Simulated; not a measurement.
The system is Ba.

```
Ba
1.0
     0.00000    3.23267    3.23267
     3.23267    0.00000    3.23267
     3.23267    3.23267    0.00000
Ba
1
Cartesian
  0.0000 0.0000 0.0000
```

This isn't the form of Ba at room conditions, which is bcc.

| Item | Value |
| --- | --- |
| Program | unnamed code |
| Task | relaxation of cell and atoms |
| Functional | LDA |
| Potentials or basis | all-electron LAPW, relativistic spinors |
| Basis error allowed | 0.001 eV/atom |
| k mesh | 5 × 5 × 5 |
| Occupations | tetrahedron |
| Spin | spin-orbit coupling, no magnetisation |

At the start: volume 67.56 Å³/atom.

Question: Where does the relaxation end?

Answer: Over 5 steps the energy falls by 73.2 meV/atom and the volume is 55.80 Å³/atom (-17.4 %); space group Fm-3m (No. 225, to 0.05 Å).

The path:
```tsv
step	energy change (eV)	largest force (eV/Å)	volume (Å³)
1	0.0000	0.0000	67.56
2	-0.0256	0.0000	64.64
3	-0.0729	0.0000	55.94
4	-0.0733	0.0000	55.80
5	-0.0732	0.0000	55.80
```

Final structure:
```
Ba
1.0
    -0.00597    3.02997    3.02997
     3.02997   -0.00597    3.02997
     3.02997    3.02997   -0.00597
Ba
1
Cartesian
  0.0000 0.0000 0.0000
```

Caveat: the volume moved by over 15 %; the k mesh is thin for a metal, which can move the energy by tens of meV per atom; with tetrahedron occupations forces and stress needn't match the slope of the energy.

Timing: the LDA cell relaxation with spin-orbit coupling behind this took 25 s of wall time on one thread of Intel Xeon 6975P-C (Granite Rapids), with a peak memory of 0.34 GiB. The command was `dft run input.yaml --threads 1 --pin off --max-ram 2560MiB --backend cpu --events-out ev --progress --plain --runs-dir out`. The host was shared with other jobs. The program was a development build.
